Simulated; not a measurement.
Runs of the program on InRh. It takes space group Pm-3m (No. 221, cubic). Conventional cell: a = 3.196 Å, b = 3.196 Å, c = 3.196 Å, α = 90.00°, β = 90.00°, γ = 90.00°. In (site symmetry m-3m) has 8 Rh at 2.77 Å as nearest neighbours. Rh (site symmetry m-3m) is surrounded by 8 In at 2.77 Å.

| task | level | cell | cutoff (eV) | points for each segment of the path | gap on the mesh (eV) | pressure (GPa) | relaxed volume (Å³/atom) |
| --- | --- | --- | --- | --- | --- | --- | --- |
| relaxation of cell and atoms | PBEsol+D3(BJ) | relaxed | 420 | - | none | 0.0 | 15.72 |
| relaxation of cell and atoms | BLYP | relaxed | 420 | - | none | 0.0 | (a) |
| band structure | BLYP | as given | 420 | 14 | none | 15.0 | - |
| band structure | r2SCAN | as given | 500 | 14 | none | 1.3 | - |
| relaxation of cell and atoms | revPBE+D3(BJ) | relaxed | 420 | - | none | 0.0 | (b) |

Alike in all rows: potentials or basis built-in PAW; no spin polarisation; k mesh 8 × 8 × 8; smearing fermi-dirac 0.05 eV.

Problem. Fill in the values left out.

Solution. (a) 17.94; (b) 16.18.

Caveats: the PAW data sets come from PBE, with cores solved anew for the run's functional, which leaves a small shift of forces and pressure; the plane-wave basis is chosen anew once the cell has moved, so the energies of steps on either side of that aren't comparable (some runs); pairwise dispersion overbinds metals, which lowers pressure and volume (some runs); spin-orbit coupling is left out, which moves the levels of the heavy elements (some runs); so large a pressure means that the cell lies far from this level's equilibrium, or that cutoff or potentials fall short (some runs).

A k mesh can miss the band edges, and the runs leave out spin-orbit coupling on In, Rh.

A gap of «none» marks a metal or a gap under the smearing width.

Runs at the PBE level aren't shown here.

Wall times with 2 atoms in the input: BLYP band structure, 3.8 s; r2SCAN band structure, 6.9 s; revPBE+D3(BJ) cell relaxation, 9 s; PBEsol+D3(BJ) cell relaxation, 10 s; BLYP cell relaxation, 12 s. They ran on 2 threads of Intel Xeon at 2.5 GHz (Skylake/Cascade Lake). Launch command: `dft run input.yaml --threads 2 --pin off --max-ram 5632MiB --backend cpu --events-out ev --progress --plain --runs-dir out`. Each time covers all that its run computed. The hosts were shared, and the program was a development build.
